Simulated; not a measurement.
Set up this calculation, as the native input.

- Task: single point
- Functional: PBE
- Potentials or basis: built-in PAW
- Cutoff: 420 eV (not typed: the program's choice for these potentials)
- k mesh: 9 × 9 × 4
- Occupations: gaussian, width 0.03 eV
- Spin: no spin polarisation

Crystal: TaSe2.

```xyz
3
Lattice="3.5098 0.0000 0.0000 -1.7549 3.0396 0.0000 0.0000 0.0000 6.5996" Properties=species:S:1:pos:R:3 pbc="T T T"
Ta    0.0000    0.0000    0.0000
Se    0.0000    2.0264    1.6275
Se    1.7549    1.0132    4.9721
```

The cell is a database's computed one.

These files were run (other wordings do the same):

input.yaml

```yaml
crystal:
  lattice:
    - [3.5098476785, 0.0, 0.0]
    - [-1.7549238393, 3.039617253, 0.0]
    - [0.0, 0.0, 6.59959885]
  atoms:
    - { symbol: Ta, position: [0.0, 0.0, 0.0] }
    - { symbol: Se, position: [0.3333333333, 0.6666666667, 0.24660727] }
    - { symbol: Se, position: [0.6666666667, 0.3333333333, 0.75339273] }
hamiltonian:
  xc: pbe
  pseudopotentials: { kind: paw }
kpoints:
  mp_grid: { grid: [9, 9, 4] }
scf:
  occupations: { method: gaussian, width: 0.03 }
output:
  forces: true
  stress: true
  eigenvalues: true
```

Potentials or basis: built-in PAW.

Command:

```bash
$ dft run input.yaml --threads 2 --pin off --max-ram 5632MiB --backend cpu --events-out ev --progress --plain --runs-dir out
```

It gave:

| Quantity | Value |
| --- | --- |
| Pressure | 1.2 GPa |
| Largest force | 0.312 eV/Å |
| Band gap on the k mesh | none (metal or under the smearing width) |

Caveat: this functional lacks dispersion, which binds the layers, so the pressure and a relaxed spacing across them are unreliable.

It took 0.69 s on 2 threads of AMD EPYC 9R45 96-Core Processor (Zen 5), on a shared host, peak memory 0.42 GiB.
